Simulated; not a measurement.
**Point defect: P interstitial in AlP**

All numbers below come from DFT PBE, scalar-relativistic, plane waves, PAW. (420 eV cutoff, 2×2×2 k-mesh, shifted by half a step, Gaussian smearing of 0.01 eV, collinear spin in charge 0, +2 alone)

Host crystal, relaxed:

```xyz
4
Lattice="3.8876 0.0000 0.0000 -1.9438 3.3668 0.0000 0.0000 0.0000 6.3808" Properties=species:S:1:pos:R:3 pbc="T T T"
Al    0.0000    2.2445    0.0003
Al    1.9438    1.1223    3.1907
P     0.0000    2.2445    2.3925
P     1.9438    1.1223    5.5829
```

Supercell of 48 atoms, rows in host cell vectors: -2 0 -1; 2 2 -1; 0 -2 -1. Atoms relax at the host's cell, keeping the symmetry that the supercell leaves at the site. The cell is small, so energies carry finite-size errors of tenths of an eV. The host's Kohn–Sham gap is 1.96 eV. Atoms are taken from and returned to the elements' standard states. Charged cells are corrected for image charges with the computed static dielectric tensor (mean 10.5) and aligned with the host's potential at far atoms (alignment terms reach 0.31 eV; the program doubts the alignment in some charges, where it is up to 0.18 eV). No band-filling term is added, and the Fermi level counts from the host's valence band top.

Defect: P interstitial at (0.000, 0.000, 0.179) of the host cell.

Task: What is the formation energy of the neutral defect?

Result: 4.27 eV.

Task: Does the neutral defect carry a moment, and how do its surroundings relax?

Result: It changes the cell's moment by 3.00 μB. The nearest neighbours before are 3 Al at 2.52 Å, 3 P at 2.57 Å, 3 P at 2.96 Å; after relaxation the atoms near the site are 3 Al at 2.56 Å, 3 P at 2.62 Å, 3 Al at 2.95 Å; the largest move is 0.14 Å.

Task: Charges +3, +2, +1, 0 were computed. Which is stable where in the gap?

Result: Among the charges computed the stable one is +2 at the valence band top, changing to +1 at 0.14 eV, changing to 0 at 1.62 eV. Without the alignment that the program doubts, the level (+2/+1) would lie at -0.04 eV, outside the gap, so these runs don't decide whether the defect changes charge there. Other sites of the defect weren't tried. Levels between neighbouring charges: (+3/+2) -0.06 eV, (+2/+1) 0.14 eV, (+1/0) 1.62 eV.

Run times: 7 of the runs behind this needed 1.9 s to 3.2 min of wall time each (median 85 s), on 1 to 4 threads of Arm Neoverse V2 or Intel Xeon 6975P-C (Granite Rapids), where recorded. Of these: PBE single point (48 atoms), 4.6 s on 4 threads; PBE relaxation (4 runs, 49 atoms), 85 s to 3.2 min each on 4 threads. Launch command of the longest: `dft run input.yaml --threads 4 --pin off --max-ram 6144MiB --backend cpu --events-out ev --progress --plain --runs-dir out`. This isn't a like-for-like benchmark. Some machines were shared with other jobs. The program was a development build.
